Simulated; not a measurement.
Theory: DFT PBE, scalar-relativistic, plane waves, PAW, and for the lanthanide a 4f-in-core norm-conserving potential. All cells share a 770 eV cutoff and Γ-centred k meshes spaced about 0.3 Å⁻¹ or finer (0.25 for metals, 2π included). No spin polarisation.

A search over trial structures of ErB₂ gave this relaxed cell.

```cif
data_structure
_symmetry_space_group_name_H-M 'P6/mmm'
_symmetry_Int_Tables_number 191
_cell_length_a 3.2680
_cell_length_b 3.2680
_cell_length_c 3.7896
_cell_angle_alpha 90.000
_cell_angle_beta 90.000
_cell_angle_gamma 120.000
_cell_volume 35.05
loop_
_atom_site_label
_atom_site_type_symbol
_atom_site_symmetry_multiplicity
_atom_site_Wyckoff_symbol
_atom_site_fract_x
_atom_site_fract_y
_atom_site_fract_z
_atom_site_occupancy
Er1 Er 1 a 0.00000 0.00000 0.00000 1
B1 B 2 d 0.33333 0.66667 0.50000 1
```

Question: Is it a true minimum?

Answer: As far as tested, yes. The phonons on a 3×3×2 q mesh of the computed 3-atom cell show no imaginary mode. (Phonon run: 12×12×10 k mesh, Gaussian smearing of 0.10 eV.) After random moves of the atoms it relaxes back. The optical modes at Γ run from 338 to 685 cm⁻¹. The cell is of the AlB2 type. Er has 12 B at 2.67 Å; B is surrounded by 3 B at 1.89 Å and 6 Er at 2.67 Å. It has the structure into which a cell as deposited in COD relaxes.

Phonons of metals hang on the k mesh and the smearing.

The lanthanide is trivalent by construction, without f bands, f moments or other valences.

Wall time of the runs, where recorded: PBE cell relaxation (3 runs, 3 atoms), 39 to 46 s each on one thread; PBE phonon run, 4.5 min on 3 threads. They ran on Arm Neoverse V2. Launch command of the longest: `dft run input.yaml --threads 3 --pin off --max-ram 8448MiB --backend cpu --events-out ev --progress --plain --runs-dir out`. Each time covers all that its run computed. The hosts were shared, so the times are rough. The program was a development build.
